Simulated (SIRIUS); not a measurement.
**TiNi: single point with PBE**

The system is TiNi.

```
Ni Ti
1.0
     2.98807    0.00000    0.00000
     0.00000    2.98807    0.00000
     0.00000    0.00000    2.98807
Ni Ti
1 1
Cartesian
  -0.0564 0.0038 -0.0399
  1.4996 1.4795 1.5226
```

The cell comes from a database or a generator and needn't be the stable form of this composition.

The cell isn't the ideal one: atoms moved at random.

```yaml
Program: SIRIUS 7.12.0
Task: single point
Functional: PBE
Potentials_or_basis: all-electron FP-LAPW
Cutoff: 195 eV
Basis: apw+lo standard
k_mesh: 9 × 9 × 9
Occupations: fermi-dirac, width 0.05 eV
Spin: collinear spin, ferromagnetic start
Starting_moments: "[1.0, 1.0] μB"
Muffin_tin_radii: Ni 2.32, Ti 2.32 bohr
Basis_cutoff_gk_cutoff: 3.79 1/bohr
Cutoff_of_density_and_potential_pw_cutoff: 20 1/bohr
lmax_of_the_basis: 10
lmax_of_density_and_potential: 8
Valence_relativity: iora
Core_states: Ni 1s2s2p, Ti 1s2s2p
Local_orbitals_radial_functions: Ni 13, Ti 13
Reference_energy_of_the_basis: 0.32 Ha
Smallest_sphere_radius_times_basis_cutoff: 8.79
Start_of_the_SCF: LDA density
```

```
Largest force                                     : 0.415 eV/Å
Band gap on the k mesh                            : none (metal or under the smearing width)
Net moment                                        : 0.00 μB per cell
All electrons inside the program's atomic spheres : Ni 27.25; Ti 20.23 (radii Ni 2.32, Ti 2.32 bohr)
```

Forces on the atoms (eV/Å):
```
Ni   0.273 -0.081  0.301
Ti  -0.273  0.081 -0.301
```

Levels at points of the mesh, in eV from the Fermi level:
Spin up:
```csv
k point,band 12,band 13,band 14,band 15,band 16,band 17,band 18,band 19
"(0.00, 0.00, 0.00)",-2.04,-2.01,-2.01,0.42,0.44,2.59,2.59,2.61
```
Spin down:
| k point | band 12 | band 13 | band 14 | band 15 | band 16 | band 17 | band 18 | band 19 |
| --- | --- | --- | --- | --- | --- | --- | --- | --- |
| (0.00, 0.00, 0.00) | -2.04 | -2.01 | -2.01 | 0.42 | 0.44 | 2.59 | 2.59 | 2.61 |

Wall time 8.8 min on 1 thread of Arm Neoverse V1, with other jobs on the host, peak memory 1.5 GiB.
